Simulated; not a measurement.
# PbSeO3, a database entry at a rescaled volume

```xyz
10
Lattice="5.1165 0.0000 4.1215 0.0000 5.4337 0.0000 -1.7351 0.0000 4.1215" Properties=species:S:1:pos:R:3 pbc="T T T"
Se    0.7121    4.0752    3.8112
Se    2.6693    1.3584    4.4319
O     3.7112    0.1614    4.6652
O    -0.3298    2.8782    3.5779
O    -0.3298    5.2723    3.5779
O     3.7112    2.5554    4.6652
Pb    0.7693    1.3584    1.3935
Pb    2.6121    4.0752    6.8496
O     1.7656    1.3584    5.9309
O     1.6158    4.0752    2.3122
```

The numbers come from plane-wave PAW DFT: r2SCAN, no spin polarisation, 500 eV, 4×5×6 Γ-centred k points, fermi-dirac occupations (width 0.1 eV). Nothing was relaxed.

Task: Which orbitals make up the band edges?

Result: Within 0.7 eV of the edges, the states project mainly on O p (69 %) below the gap and on Pb p (38 %), Se p (28 %) and O p (17 %) above it.

Task: What do density and ELF say about some of the short contacts?

Result: Se–O at 1.60 Å: least valence density 1.80 e/Å³ and ELF 0.74 there, a shared, covalent-like contact. Pb–O at 2.54 Å: least valence density 0.26 e/Å³ and ELF 0.12 there, a closed-shell (ionic or weak) contact. These are pseudo-fields; inside the PAW spheres they differ from the all-electron ones.

Task: What does the stress say?

Result: The pressure is 9.3 GPa (compression positive), so with the atoms held at these fractions the cell would first expand; the forces are large, so a full relaxation may end otherwise. The principal stresses -1.0, 10.9, 17.9 GPa differ, so its shape would change too.

Task: Is it stable against the elements?

Result: -1.02 eV an atom against the elements' usual phases (free molecules for gases, crystals otherwise, with no correction for O₂ or N₂), so it is bound against them; other compounds may still compete. Relaxing would lower it.

Task: Give the Bader charges.

Result: Bader charges in e: Pb +1.50, Se +2.13, O -1.23 to -1.18. In the mean Se gives up most and O takes most.

Task: Which atom feels the largest force, and which way?

Result: The largest is on Se1 (and as large on other atoms): 5.09 eV/Å, components (5.09, 0.00, 0.29). It makes 131° with the line to a nearest neighbour, O4 at 1.60 Å.

Task: Is there a gap, and of what kind?

Result: The gap is 3.43 eV, direct at the points sampled. A semilocal functional usually gives too small a gap.

Origin: a database entry at a rescaled volume. Caveats: no spin-orbit coupling, which can shift this gap by tenths of an eV; forces this large suggest misplaced atoms in the database entry; atoms or cell far from equilibrium.

Timing: the run behind this (10 atoms in its input) took 3.5 min (wall time) on one thread (processor not recorded). The program was a development build.
